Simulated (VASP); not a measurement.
# Li2S (Fm-3m) in VASP: a series of runs

Aim: see how the results for Li2S move with the level of theory and the settings. Levels: PBE, PBEsol. Tasks: single point.

Program: VASP 6.6.1. These are calculated values, not measurements. Logs are shortened: lines on timing, memory, paths and dates and some standing lists are left out, and cuts for length are marked.

### 1 The crystal as given

It takes space group Fm-3m (No. 225, cubic). The conventional cell has a = 5.689 Å, b = 5.689 Å, c = 5.689 Å, α = 90.00°, β = 90.00°, γ = 90.00°. Around S (site symmetry m-3m) lie 8 Li at 2.46 Å. Around Li (site symmetry -43m) lie 4 S at 2.46 Å.

### 2 Single point, PBE

The input, INCAR:

```
ALGO = Normal
EDIFF = 1E-6
ENCUT = 450
GGA = PE
ISIF = 2
ISMEAR = 0
LASPH = T
LCHARG = F
LREAL = F
LWAVE = F
NBANDS = 11
NELM = 60
PREC = Accurate
SIGMA = 0.02
```

The input, KPOINTS:

```
k-points
0
Gamma
  4 4 4
```

The input, POSCAR:

```
Li2S
1.0
    0.0000000000      2.8445000000      2.8445000000
    2.8445000000      0.0000000000      2.8445000000
    2.8445000000      2.8445000000      0.0000000000
S Li
1 2
Direct
    0.0000000000      0.0000000000      0.0000000000
    0.7500000000      0.7500000000      0.7500000000
    0.2500000000      0.2500000000      0.2500000000
```

Potentials or basis: VASP PAW PBE potentials, release 64 (S_GW, Li_GW).

On the command line:

```bash
> cat potpaw_PBE.64/S_GW/POTCAR potpaw_PBE.64/Li_GW/POTCAR > POTCAR
> mpirun -np 1 vasp_std > vasp.out
```

OUTCAR:

```text
EDIFF = 1E-6
   ENCUT = 450
   GGA = PE
   ISIF = 2
   ISMEAR = 0
   LASPH = T
   LREAL = F
   NELM = 60
   PREC = Accurate

 ion  position               nearest neighbor table
   1  0.000  0.000  0.000-   2 2.46   2 2.46   2 2.46   2 2.46   3 2.46   3 2.46   3 2.46   3 2.46

   2  0.750  0.750  0.750-   1 2.46   1 2.46   1 2.46   1 2.46   3 2.84   3 2.84   3 2.84   3 2.84
                             3 2.84   3 2.84
   3  0.250  0.250  0.250-   1 2.46   1 2.46   1 2.46   1 2.46   2 2.84   2 2.84   2 2.84   2 2.84
                             2 2.84   2 2.84

  LATTYP: Found a face centered cubic cell.
 ALAT       =     5.6890000000

  Lattice vectors:

 A1 = (   0.0000000000,   2.8445000000,   2.8445000000)
 A2 = (   2.8445000000,   0.0000000000,   2.8445000000)
 A3 = (   2.8445000000,   2.8445000000,   0.0000000000)

Analysis of symmetry for initial positions (statically):
=====================================================================
 Subroutine PRICEL returns:
 Original cell was already a primitive cell.

 Routine SETGRP: Setting up the symmetry group for a
 face centered cubic supercell.

 Subroutine GETGRP returns: Found 48 space group operations
 (whereof 48 operations were pure point group operations)
 out of a pool of 48 trial point group operations.

The static configuration has the point symmetry O_h .

Analysis of symmetry for dynamics (positions and initial velocities):
=====================================================================
 Subroutine PRICEL returns:
 Original cell was already a primitive cell.

 Routine SETGRP: Setting up the symmetry group for a
 face centered cubic supercell.

 Subroutine GETGRP returns: Found 48 space group operations
 (whereof 48 operations were pure point group operations)
 out of a pool of 48 trial point group operations.

The dynamic configuration has the point symmetry O_h .

 Subroutine INISYM returns: Found 48 space group operations
 (whereof 48 operations are pure point group operations),
 and found     1 'primitive' translations

----------------------------------------------------------------------------------------

                                     Primitive cell

  volume of cell :      46.0307

  direct lattice vectors                    reciprocal lattice vectors
     0.000000000  2.844500000  2.844500000    -0.175777817  0.175777817  0.175777817
     2.844500000  0.000000000  2.844500000     0.175777817 -0.175777817  0.175777817
     2.844500000  2.844500000  0.000000000     0.175777817  0.175777817 -0.175777817

  length of vectors
     4.022730478  4.022730478  4.022730478     0.304456110  0.304456110  0.304456110

  position of ions in fractional coordinates (direct lattice)
     0.000000000  0.000000000  0.000000000
     0.750000000  0.750000000  0.750000000
     0.250000000  0.250000000  0.250000000

  ion indices of the primitive-cell ions
   primitive index   ion index
                 1           1
                 2           2
                 3           3

----------------------------------------------------------------------------------------

 KPOINTS: k-points

Automatic generation of k-mesh.
 Grid dimensions read from file:
 generate k-points for:    4    4    4

 Generating k-lattice:

  Cartesian coordinates                     Fractional coordinates (reciprocal lattice)
    -0.043944454  0.043944454  0.043944454     0.250000000  0.000000000  0.000000000
     0.043944454 -0.043944454  0.043944454     0.000000000  0.250000000  0.000000000
     0.043944454  0.043944454 -0.043944454     0.000000000  0.000000000  0.250000000

  Length of vectors
     0.076114027  0.076114027  0.076114027

  Shift w.r.t. Gamma in fractional coordinates (k-lattice)
     0.000000000  0.000000000  0.000000000

 Subroutine IBZKPT returns following result:
 ===========================================

 Found      8 irreducible k-points:

 Following reciprocal coordinates:
            Coordinates               Weight
  0.000000  0.000000  0.000000      1.000000
  0.250000  0.000000  0.000000      8.000000
  0.500000  0.000000  0.000000      4.000000
  0.250000  0.250000  0.000000      6.000000
  0.500000  0.250000  0.000000     24.000000
 -0.250000  0.250000  0.000000     12.000000
  0.500000  0.500000  0.000000      3.000000
 -0.250000  0.500000  0.250000      6.000000
   k-points           NKPTS =      8   k-points in BZ     NKDIM =      8   number of bands    NBANDS=     11
   number of dos      NEDOS =    301   number of ions     NIONS =      3
   total plane-waves  NPLWV =  21952
   dimension x,y,z NGX =    28 NGY =   28 NGZ =   28
   dimension x,y,z NGXF=    56 NGYF=   56 NGZF=   56
   ions per type =               1   2
   NGX,Y,Z   is equivalent  to a cutoff of  11.57, 11.57, 11.57 a.u.
   NGXF,Y,Z  is equivalent  to a cutoff of  23.14, 23.14, 23.14 a.u.
 SYSTEM =  unknown system
   PREC   = accura    normal or accurate (medium, high low for compatibility)
   ISTART =      0    job   : 0-new  1-cont  2-samecut
   ICHARG =      2    charge: 1-file 2-atom 10-const
   ISPIN  =      1    spin polarized calculation?
   LNONCOLLINEAR =      F non collinear calculations
   LSORBIT =      F    spin-orbit coupling
   LASPH  =      T    aspherical Exc in radial PAW
   ENCUT  =  450.0 eV  33.07 Ry    5.75 a.u.   6.96  6.96  6.96*2*pi/ulx,y,z
   NELM   =     60;   NELMIN=  2; NELMDL= -5     # of ELM steps
   EDIFF  = 0.1E-05   stopping-criterion for ELM
   LREAL  =      F    real-space projection
   EDIFFG = 0.1E-04   stopping-criterion for IOM
   NSW    =      0    number of steps for IOM
   IBRION =     -1    ionic relax: 0-MD 1-quasi-New 2-CG
   NFREE  =      0    steps in history (QN), initial steepest desc. (CG)
   ISIF   =      2    stress and relaxation
   ISYM   =      2    0-nonsym 1-usesym 2-fastsym
   POTIM  = 0.5000    time-step for ionic-motion
   TEBEG  =    0.0;   TEEND  =   0.0 temperature during run
   PSTRESS=    0.0 pullay stress
   NELECT =       8.0000    total number of electrons
   NUPDOWN=      -1.0000    fix difference up-down
   EMIN   =  10.00;   EMAX   =-10.00  energy-range for DOS
   EFERMI =   0.00;   METHOD = LEGACY
   ISMEAR =     0;   SIGMA  =   0.02  broadening in eV -4-tet -1-fermi 0-gaus
   EFERMI_NEDOS =   21; number of points for ismear=-14 and -15
   IALGO  =     38    algorithm
   IMIX   =      4    mixing-type and parameters
     AMIX     =   0.40;   BMIX     =  1.00
     AMIX_MAG =   1.60;   BMIX_MAG =  1.00
  volume/ion in A,a.u.               =      15.34       103.54
  Fermi-wavevector in a.u.,A,eV,Ry     =   0.913599  1.726452 11.356278  0.834663
  Thomas-Fermi vector in A             =   2.038129
   LORBIT       =      0    0 simple, 1 ext, 2 COOP (PROOUT), +10 PAW based schemes
   GGA     = PE    functional components
   LHFCALC =     F    Hartree Fock is set to
   AEXX    =    0.0000 exact exchange contribution
   IVDW    =     0    specifies the selected vdW correction
   LEPSILON=     F    determine dielectric tensor
   LRPA    =     F    only Hartree local field effects (RPA)
 non-spin polarized calculation
 Gauss-broadening in eV      SIGMA  =   0.02
  energy-cutoff  :      450.00
  volume of cell :       46.03
 maximum number of plane-waves:      1008
   NGX = 13   NGY = 13   NGZ = 13

 number of electron       8.0000001 magnetization

 Free energy of the ion-electron system (eV)
  ---------------------------------------------------
  ext. energy  EPLUGINS =         0.00000000
  ---------------------------------------------------
  free energy    TOTEN  =       -11.96999278 eV

  energy without entropy =      -11.96999278  energy(sigma->0) =      -11.96999278

 E-fermi :  -0.3263     XC(G=0):  -8.3041

 val. band max:       -0.4161074209   @ k =   0.0000   0.0000   0.0000
 cond. band min:       2.9654700597   @ k =   0.5000   0.5000   0.0000
 fundamental gap:      3.3815774806
 Fermi energy:        -0.3262793672

 k-point     1 :       0.0000    0.0000    0.0000
  band No.  band energies     occupation
      1     -11.4667      2.00000
      2      -0.4161      2.00000
      3      -0.4161      2.00000
      4      -0.4161      2.00000
      5       3.8732      0.00000
      6       5.8028      0.00000
      7       5.8028      0.00000
      8       5.8028      0.00000
      9      10.7006      0.00000
     10      10.7006      0.00000
     11      12.0454      0.00000

 k-point     2 :       0.2500    0.0000    0.0000
  band No.  band energies     occupation
      1     -11.2594      2.00000
      2      -2.1146      2.00000
      3      -0.6961      2.00000
      4      -0.6961      2.00000
      5       4.9715      0.00000
      6       6.3631      0.00000
      7       6.3631      0.00000
      8       7.0101      0.00000
      9       9.4126      0.00000
     10       9.4126      0.00000
     11      12.6142      0.00000

 k-point     3 :       0.5000    0.0000    0.0000
  band No.  band energies     occupation
      1     -11.0221      2.00000
      2      -3.3126      2.00000
      3      -0.9268      2.00000
      4      -0.9268      2.00000
      5       5.6979      0.00000
      6       6.1462      0.00000
      7       6.1462      0.00000
      8       8.0242      0.00000
      9      12.4239      0.00000
     10      12.4298      0.00000
     11      12.5272      0.00000

 k-point     4 :       0.2500    0.2500    0.0000
  band No.  band energies     occupation
      1     -11.1942      2.00000
      2      -1.7539      2.00000
      3      -1.2326      2.00000
      4      -1.2326      2.00000
      5       4.3985      0.00000
      6       6.2153      0.00000
      7       7.5495      0.00000
      8       7.5495      0.00000
      9       8.5550      0.00000
     10      11.6737      0.00000
     11      14.1483      0.00000

 k-point     5 :       0.5000    0.2500    0.0000
  band No.  band energies     occupation
      1     -10.9591      2.00000
      2      -2.8157      2.00000
      3      -1.7322      2.00000
      4      -1.4373      2.00000
      5       4.5257      0.00000
      6       7.4522      0.00000
      7       7.8428      0.00000
      8       7.9204      0.00000
      9      10.6718      0.00000
     10      12.0191      0.00000
     11      12.9007      0.00000

 k-point     6 :      -0.2500    0.2500    0.0000
  band No.  band energies     occupation
      1     -11.0339      2.00000
      2      -2.6921      2.00000
      3      -1.7981      2.00000
      4      -0.9630      2.00000
      5       5.6891      0.00000
      6       6.4047      0.00000
      7       7.8956      0.00000
      8       7.9298      0.00000
      9       8.0857      0.00000
     10      11.8249      0.00000
     11      13.4929      0.00000

 k-point     7 :       0.5000    0.5000    0.0000
  band No.  band energies     occupation
      1     -10.8927      2.00000
      2      -2.5986      2.00000
      3      -1.8447      2.00000
      4      -1.8447      2.00000
      5       2.9655      0.00000
      6       6.6514      0.00000
      7      10.7108      0.00000
      8      10.7108      0.00000
      9      11.7269      0.00000
     10      12.0004      0.00000
     11      12.0004      0.00000

 k-point     8 :      -0.2500    0.5000    0.2500
  band No.  band energies     occupation
      1     -10.8811      2.00000
      2      -2.2545      2.00000
      3      -2.2545      2.00000
      4      -2.1856      2.00000
      5       5.0608      0.00000
      6       6.8870      0.00000
      7       8.4561      0.00000
      8       8.4561      0.00000
      9      11.5367      0.00000
     10      11.5367      0.00000
     11      12.1466      0.00000

------------------------ aborting loop because EDIFF is reached ----------------------------------------

  FORCE on cell =-STRESS in cart. coord.  units (eV):
  Direction    XX          YY          ZZ          XY          YZ          ZX
  --------------------------------------------------------------------------------------
  -------------------------------------------------------------------------------------
  Total        0.1495177      0.1495177      0.1495177     -0.0000000     -0.0000000     -0.0000000
  in kB        5.2042184      5.2042184      5.2042184     -0.0000000     -0.0000000     -0.0000000
  external PRESSURE =       5.2042184 kB  Pullay stress =       0.0000000 kB

 VOLUME and BASIS-vectors are now :
 -----------------------------------------------------------------------------
  energy-cutoff  :      450.00
  volume of cell :       46.03
      direct lattice vectors                 reciprocal lattice vectors
     0.000000000  2.844500000  2.844500000    -0.175777817  0.175777817  0.175777817
     2.844500000  0.000000000  2.844500000     0.175777817 -0.175777817  0.175777817
     2.844500000  2.844500000  0.000000000     0.175777817  0.175777817 -0.175777817

 POSITION                                       TOTAL-FORCE (eV/Angst)
 -----------------------------------------------------------------------------------
      0.00000      0.00000      0.00000         0.000000     -0.000000      0.000000
      4.26675      4.26675      4.26675        -0.000000     -0.000000      0.000000
      1.42225      1.42225      1.42225         0.000000      0.000000     -0.000000
 -----------------------------------------------------------------------------------
    total drift:                                0.000000      0.000000      0.000000

  FREE ENERGIE OF THE ION-ELECTRON SYSTEM (eV)
  ---------------------------------------------------
  free  energy   TOTEN  =       -11.9699927755 eV

  energy  without entropy=      -11.9699927755  energy(sigma->0) =      -11.96999278
```

Wall time 14 s (1 thread of Intel Xeon Platinum 8175M at 2.50GHz (Skylake/Cascade Lake), shared host); peak memory 0.15 GiB.

Results:

- Free energy: -11.9700 eV
- Pressure: 0.5 GPa
- Band gap on the k mesh: 3.38 eV, indirect (least direct gap 4.29 eV)

Levels at points of the mesh, in eV from the valence-band top:
| k point | band 1 | band 2 | band 3 | band 4 | band 5 | band 6 | band 7 | band 8 |
| --- | --- | --- | --- | --- | --- | --- | --- | --- |
| (0.00, 0.00, 0.00) | -11.05 | 0.00 | 0.00 | 0.00 | 4.29 | 6.22 | 6.22 | 6.22 |
| (0.50, 0.00, 0.00) | -10.61 | -2.90 | -0.51 | -0.51 | 6.11 | 6.56 | 6.56 | 8.44 |
| (0.50, 0.50, 0.00) | -10.48 | -2.18 | -1.43 | -1.43 | 3.38 | 7.07 | 11.13 | 11.13 |

Caveat: the k mesh is coarse (spacing up to 0.48 Å⁻¹), so the values aren't converged.

### 3 Single point, PBE

The input, INCAR:

```
SYSTEM = Li2S
  PREC = Accurate
  ENCUT = 500
  EDIFF = 1E-6
  ISMEAR = 0
  SIGMA = 0.02
  LREAL = .False.
  LASPH = .True.
  NELM = 60
  ALGO = Fast
  ISIF = 2
  LWAVE = .False.
  LCHARG = .True.
  GGA = PE
  LELF = .True.
  LVHAR = .True.
```

The input, KPOINTS:

```
Automatic mesh
0
Gamma
  4 4 4
  0 0 0
```

POSCAR is that of step 2.

Potentials or basis: VASP PAW PBE potentials, release 64 (S_GW, Li_GW).

On the command line:

```bash
> cat potpaw_PBE.64/S_GW/POTCAR potpaw_PBE.64/Li_GW/POTCAR > POTCAR
> mpirun -np 1 vasp_std > vasp.out
```

Wall time 13 s (1 thread of Intel Xeon Platinum 8259CL at 2.50GHz (Skylake/Cascade Lake), shared host); peak memory 0.15 GiB.

Results (log left out):

| Item | Value |
| --- | --- |
| Free energy | -11.9700 eV |
| Pressure | 0.5 GPa |
| Band gap on the k mesh | 3.38 eV, indirect (least direct gap 4.29 eV) |

Levels at points of the mesh, in eV from the valence-band top:
```csv
k point,band 1,band 2,band 3,band 4,band 5,band 6,band 7,band 8
"(0.00, 0.00, 0.00)",-11.05,0.00,0.00,0.00,4.29,6.22,6.22,6.22
"(0.50, 0.00, 0.00)",-10.61,-2.90,-0.51,-0.51,6.11,6.56,6.56,8.44
"(0.50, 0.50, 0.00)",-10.48,-2.18,-1.43,-1.43,3.38,7.07,11.13,11.13
```

Caveat: the k mesh is coarse (spacing up to 0.48 Å⁻¹), so the values aren't converged. A k mesh can miss the band edges.

### 4 Single point, PBEsol

The input, INCAR:

```
SYSTEM = Li2S
PREC = Accurate ; ENCUT = 520
EDIFF = 1E-6 ; ISMEAR = 0
SIGMA = 0.05 ; LREAL = .FALSE.
LASPH = .TRUE. ; NELM = 80
ALGO = Normal ; ISIF = 2
LWAVE = .FALSE. ; LCHARG = .FALSE.
GGA = PS
```

The input, KPOINTS:

```
regular mesh
0
G
  8 8 8
  0 0 0
```

POSCAR is that of step 3.

Potentials or basis: VASP PAW PBE potentials, release 64 (S, Li_sv).

On the command line:

```bash
> cat potpaw_PBE.64/S/POTCAR potpaw_PBE.64/Li_sv/POTCAR > POTCAR
> mpirun -np 1 vasp_std > vasp.out
```

Run time: 7.3 s. Hardware: 1 thread of AMD EPYC 9R45 (Zen 5), shared host; peak memory 0.13 GiB.

It converged, with:

| Property | Result |
| --- | --- |
| Free energy | -12.3743 eV |
| Band gap on the k mesh | 3.22 eV, indirect (least direct gap 4.13 eV) |

Levels at points of the mesh, in eV from the valence-band top:
| k point | band 4 | band 5 | band 6 | band 7 | band 8 | band 9 |
| --- | --- | --- | --- | --- | --- | --- |
| (0.00, 0.00, 0.00) | 0.00 | 0.00 | 0.00 | 4.13 | 6.15 | 6.15 |
| (0.50, 0.00, 0.00) | -2.94 | -0.52 | -0.52 | 6.03 | 6.48 | 6.48 |
| (0.50, 0.50, 0.00) | -2.20 | -1.45 | -1.45 | 3.22 | 7.05 | 11.00 |

Caveat: the cutoff is under 1.25 times the usual one of these potentials, so pressure, stress and relaxed cells hold a basis-set (Pulay) error; the PAW data sets were made with another functional, which shifts forces and pressure a little. A k mesh can miss the band edges.

### 5 For comparison

An earlier run on the cell as given: functional PBE; potentials or basis VASP PAW PBE potentials, release 64 (S, Li_sv); cutoff 520 eV; k mesh 8 × 8 × 8; occupations fermi-dirac, width 0.05 eV; no spin polarisation.

* Band gap on the k mesh: 3.39 eV, indirect (least direct gap 4.30 eV)

### 6 The runs side by side

```csv
level,potentials or basis,k mesh,cutoff (eV),smearing,mesh quality,gap on the mesh (eV),pressure (GPa)
PBE,"VASP PAW PBE potentials, release 64 (S_GW, Li_GW)",4 × 4 × 4,450,gaussian 0.02 eV,coarse,3.38,0.5
PBE,"VASP PAW PBE potentials, release 64 (S_GW, Li_GW)",4 × 4 × 4,500,gaussian 0.02 eV,coarse,3.38,0.5
PBEsol,"VASP PAW PBE potentials, release 64 (S, Li_sv)",8 × 8 × 8,520,gaussian 0.05 eV,not flagged,3.22,-
PBE,"VASP PAW PBE potentials, release 64 (S, Li_sv)",8 × 8 × 8,520,fermi-dirac 0.05 eV,not flagged,3.39,-
```

Alike in all rows: task single point; no spin polarisation; cell as given.

Caveats: some runs use coarse meshes; the cutoff is under 1.25 times the usual one of these potentials, so pressure, stress and relaxed cells hold a basis-set (Pulay) error (some runs); the PAW data sets were made with another functional, which shifts forces and pressure a little (some runs).

Total energies depend on the potentials used, so only differences within one code and one set of settings carry meaning.
